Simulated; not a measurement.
Ideal shear of a crystal plane in TiAl$_{3}$

Theory: DFT PBEsol, scalar-relativistic, plane waves, PAW. The runs took a 420 eV cutoff, a Γ-centred 12×12×3 mesh and Gaussian smearing (0.15 eV). No spin polarisation. Energies are free energies at this smearing, counted from the undisturbed cell; pressure is positive in compression.

The starting cell (relaxed at this level):

```yaml
crystal:
  lattice:
    - [-3.81555, 0.00000, 0.00000]
    - [0.00000, -3.81555, 0.00000]
    - [0.00000, 0.00000, 17.10799]
  atoms:
    - { symbol: Ti, position: [0.00000, 0.00000, 0.93750] }
    - { symbol: Ti, position: [0.50000, 0.50000, 0.68750] }
    - { symbol: Ti, position: [0.00000, 0.00000, 0.43750] }
    - { symbol: Ti, position: [0.50000, 0.50000, 0.18750] }
    - { symbol: Al, position: [0.00000, 0.00000, 0.18750] }
    - { symbol: Al, position: [0.50000, 0.50000, 0.93750] }
    - { symbol: Al, position: [0.00000, 0.00000, 0.68750] }
    - { symbol: Al, position: [0.50000, 0.50000, 0.43750] }
    - { symbol: Al, position: [0.50000, 0.00000, 0.31250] }
    - { symbol: Al, position: [0.00000, 0.50000, 0.06250] }
    - { symbol: Al, position: [0.50000, 0.00000, 0.81250] }
    - { symbol: Al, position: [0.00000, 0.50000, 0.56250] }
    - { symbol: Al, position: [0.00000, 0.50000, 0.31250] }
    - { symbol: Al, position: [0.50000, 0.00000, 0.06250] }
    - { symbol: Al, position: [0.00000, 0.50000, 0.81250] }
    - { symbol: Al, position: [0.50000, 0.00000, 0.56250] }
```

The cut lies on the cell's a–b face, a (0 0 1) plane (indices in the standard cell, whose axes needn't be the Cartesian ones shown) of area 14.56 Å², between layers 2.14 Å apart. Vector c is tilted by f times 1·a + 0·b (length 3.816 Å) with the atoms' Cartesian places fixed: one unrelaxed fault a cell. The traction is dγ/du, the slope of γ against the slip u in Å. Some rows repeat others by symmetry and weren't run.

```csv
f,γ (mJ/m²),traction (GPa)
0.0000,0,0.0
0.1000,293,15.4
0.2000,1169,29.9
0.3000,2462,35.7
0.4000,3698,26.1
0.5000,4235,0.0
0.6000,3698,-26.1
0.7000,2462,-35.7
0.8000,1169,-29.9
0.9000,293,-15.4
```

Question: Read off the first barrier and the stress needed to climb it, and compare with Frenkel's sinusoid.

Answer: The first sampled maximum lies at f = 0.500, a slip of 1.91 Å, with γ ≈ 4235 mJ/m², which stands in for the unstable fault energy γ_us, and the steepest sampled slope before it is 35.7 GPa. A sinusoid γ = γ_us sin²(πu/λ) with its maximum there has λ = 3.82 Å and a largest slope πγ_us/λ = 34.9 GPa (1 mJ/m² per Å = 0.01 GPa).

Question: Is there a metastable fault on this line?

Answer: Apart from points where γ returns to about zero, no local minimum shows among the samples, so at this sampling the line offers no fault for a dislocation to split on; a fault can still lie off the line.

The cut is rigid; relaxing the faces lowers these energies and usually the stresses.

In a metal these slopes depend on the k mesh and the smearing.

Cost: 6 runs of about 7 core-minutes in all, on AMD EPYC 9R45 (Zen 5) (shared hosts).